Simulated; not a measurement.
# CaIn (Pm-3m): relaxations under a series of pressures from a Python script

How does CaIn (Pm-3m) give way under pressure? Wanted for CaIn (Pm-3m): relaxations under a series of pressures.

Computed with an electronic-structure code, driven from Python. Level of theory: DFT PBEsol, plane waves, PAW.

### 1 The system

Symmetry: Pm-3m, No. 221, cubic system. Conventional cell: a = 3.843 Å, b = 3.843 Å, c = 3.843 Å, α = 90.00°, β = 90.00°, γ = 90.00°. Ca (site symmetry m-3m) has 8 In at 3.33 Å as nearest neighbours. In (site symmetry m-3m) has 8 Ca at 3.33 Å as nearest neighbours.

No structure file is read: the coordinates are typed or built in the script.

### 2 Script

compress.py

```python
"""Volume and enthalpy of CaIn against pressure."""

import dft
import numpy as np

XC = "pbesol"
ECUT = 550
KGRID = (9, 9, 9)
FILLING = "Gaussian"
TOLERANCE = 1e-09

def edges_and_angles(cell):
    cell = np.asarray(cell)
    a, b, c = np.linalg.norm(cell, axis=1)
    cosines = cell[1] @ cell[2] / (b * c), cell[0] @ cell[2] / (a * c), cell[0] @ cell[1] / (a * b)
    return (a, b, c, *np.degrees(np.arccos(cosines)))

system = (
    dft.Lattice.cubic(3.84337)
    .space_group(221)
    .atom("Ca", (0.0, 0.0, 0.0))
    .atom("In", (0.5, 0.5, 0.5))
)

setup = (
    system.calculation()
    .functional(XC)
    .pseudopotentials("paw")
    .basis(ECUT)
    .kpoints(*KGRID)
    .occupations(FILLING)
    .scf(tolerance=TOLERANCE)
)

# H = F + PV, with 1 GPa A^3 = 1/160.21766 eV
rows = []
for pressure in [-2, 0, 2, 5, 10]:
    out = setup.relax(cell=True, pressure=pressure).run(threads=1)
    cell = out.lattice.cell_ang
    n_atoms = len(out.lattice.sites)
    volume = abs(np.linalg.det(cell)) / n_atoms
    enthalpy = out.report["free_energy_ev"] / n_atoms + pressure * volume / 160.21766
    rows.append((pressure, volume, enthalpy, *edges_and_angles(cell)))
    print(f"{pressure} GPa done: {volume:.4f} A^3/atom")

print(" P (GPa)  V (A^3/atom)  H (eV/atom)     a       b       c")
for row in rows:
    print("{:8.1f} {:12.4f} {:14.5f} {:7.4f} {:7.4f} {:7.4f}".format(*row[:6]))
p, v = np.array([row[0] for row in rows], float), np.array([row[1] for row in rows])
print("mean bulk modulus between rows (GPa):", np.round(-np.diff(p) / np.diff(np.log(v)), 1))
```

### 3 The calls as engine input

The engine receives this input (first run):

```yaml
crystal:
  lattice:
    bravais: cubic
    a: 3.84337
  space_group: 221
  atoms:
    - { symbol: Ca, position: [0.0, 0.0, 0.0] }
    - { symbol: In, position: [0.5, 0.5, 0.5] }
basis:
  ecutwfc: 550.0
kpoints:
  mp_grid:
    grid: [9, 9, 9]
hamiltonian:
  xc: pbesol
  pseudopotentials:
    kind: paw
scf:
  convergence:
    dr2_threshold: 1.0e-09
  occupations:
    method: gaussian
relax:
  cell:
    p_target: -2.0
```

### 4 Launch

Started as:

```
python compress.py
```

The log of the run:

```text
DeckWarning: relax.cell: scf.convergence.dr2_threshold = 1e-9 eV is looser than the 2e-10 eV advised for a relaxation that steers and ends on the stress (1e-10 eV for each atom of the cell: 2). What an SCF threshold leaves in a stress goes as its square root, and in the free energy as the threshold itself, and one [...]
-2 GPa done: 28.9940 A^3/atom
0 GPa done: 27.3202 A^3/atom
2 GPa done: 26.0586 A^3/atom
5 GPa done: 24.6341 A^3/atom
10 GPa done: 22.8964 A^3/atom
 P (GPa)  V (A^3/atom)  H (eV/atom)     a       b       c
    -2.0      28.9940    -3660.43158  3.8706  3.8706  3.8706
     0.0      27.3202    -3660.08056  3.7946  3.7946  3.7946
     2.0      26.0586    -3659.74754  3.7353  3.7353  3.7353
     5.0      24.6341    -3659.27343  3.6660  3.6660  3.6660
    10.0      22.8964    -3658.53339  3.5777  3.5777  3.5777
mean bulk modulus between rows (GPa): [33.6 42.3 53.4 68.4]
```

(Warnings from the package without file and line, shortened.)

Wall time 54 s (1 thread of Arm Neoverse V1, shared host); peak memory 0.46 GiB.

### 5 What each run gave

From the records of these 5 runs:

```tsv
run	pressure asked (GPa)	energy from run 2 (meV/atom)	final volume (Å³/atom)	pressure (GPa)	SCF cycles in all	CPU time (s)
1	-2	10.91	28.99	-1.99	24	8.9
2	0	0.00	27.32	0.02	25	9.2
3	2	7.73	26.06	2.03	25	9.1
4	5	38.36	24.63	5.00	30	11
5	10	118.08	22.90	10.00	37	14
```

Energies are free energies F = E - TS of the smeared occupations. 

### 6 How the relaxation of run 1 went

The steps of the relaxation:

```csv
step,energy from step 1 (eV/cell),largest force component (eV/Å),pressure (GPa),volume (Å³)
1,0.0000,0.0000,-1.34,56.77
2,0.0089,0.0000,-1.83,57.67
3,0.0127,0.0000,-1.99,57.99
4,0.0127,0.0000,-1.99,57.99
```

Step 1 is the start. Step 4 repeats the geometry before it on a plane-wave basis chosen anew for that cell, so its energy need not be comparable with the rows above.

«Before» is this run's own start.

|  | before | after | change |
| --- | --- | --- | --- |
| a (Å) | 3.843 | 3.871 | +0.7 % |
| b (Å) | 3.843 | 3.871 | +0.7 % |
| c (Å) | 3.843 | 3.871 | +0.7 % |
| volume (Å³/atom) | 28.39 | 28.99 | +2.1 % |
| shortest distance (Å) | 3.328 | 3.352 | +0.7 % |
| space group (0.01 Å) | Pm-3m | Pm-3m | same |

The run keeps the 48 symmetry operations of the start, so it could not have lowered the symmetry.

Under a set pressure the enthalpy E + pV is minimised, so E itself may rise.

### 7 Path of the relaxation of run 5

The steps of the relaxation:

```csv
step,energy from step 1 (eV/cell),largest force component (eV/Å),pressure (GPa),volume (Å³)
1,0.0000,0.0000,-1.34,56.77
2,0.0805,0.0000,5.49,48.87
3,0.2970,0.0000,11.86,44.76
4,0.2235,0.0000,9.91,45.85
5,0.2268,0.0000,10.00,45.79
6,0.2270,0.0000,10.00,45.79
```

Step 1 is the start. Step 6 repeats the geometry before it on a plane-wave basis chosen anew for that cell, so its energy need not be comparable with the rows above.

«Before» is this run's own start.

|  | before | after | change |
| --- | --- | --- | --- |
| a (Å) | 3.843 | 3.578 | -6.9 % |
| b (Å) | 3.843 | 3.578 | -6.9 % |
| c (Å) | 3.843 | 3.578 | -6.9 % |
| volume (Å³/atom) | 28.39 | 22.90 | -19.3 % |
| shortest distance (Å) | 3.328 | 3.098 | -6.9 % |
| space group (0.01 Å) | Pm-3m | Pm-3m | same |

Forces and stress were held to the start's 48 operations: a distortion of lower symmetry was not tested.

Under a set pressure the enthalpy E + pV is minimised, so E itself may rise.

### 8 Summary of results

| quantity | value |
| --- | --- |
| bulk modulus between neighbouring pressures | 33.6 to 68.4 GPa |
| runs compared | 5 |
| range of energy | 118.08 meV/atom |

**Reading.** The crystal stiffens as it is compressed. The volume falls from 28.99 Å³ an atom at -2 GPa to 22.90 at 10 GPa, by 21.0 %. Between -2 and 0 GPa, -V dP/dV is about 34 GPa, a mean over that step. In run 1, the volume grew by 2.1 % over 2 moves under the -2 GPa asked, and the space group stayed Pm-3m. In run 5, the volume shrank by 19.3 % over 4 moves under the 10 GPa asked, and the space group stayed Pm-3m. Notes:
- At a fixed pressure a relaxation lowers the enthalpy F + PV, while F alone can rise.
- The structure comes from a database of computed cells and needn't be a stable or known phase.
- Symmetry holds the cell in this phase, so another phase that may be stable under pressure is not reached.
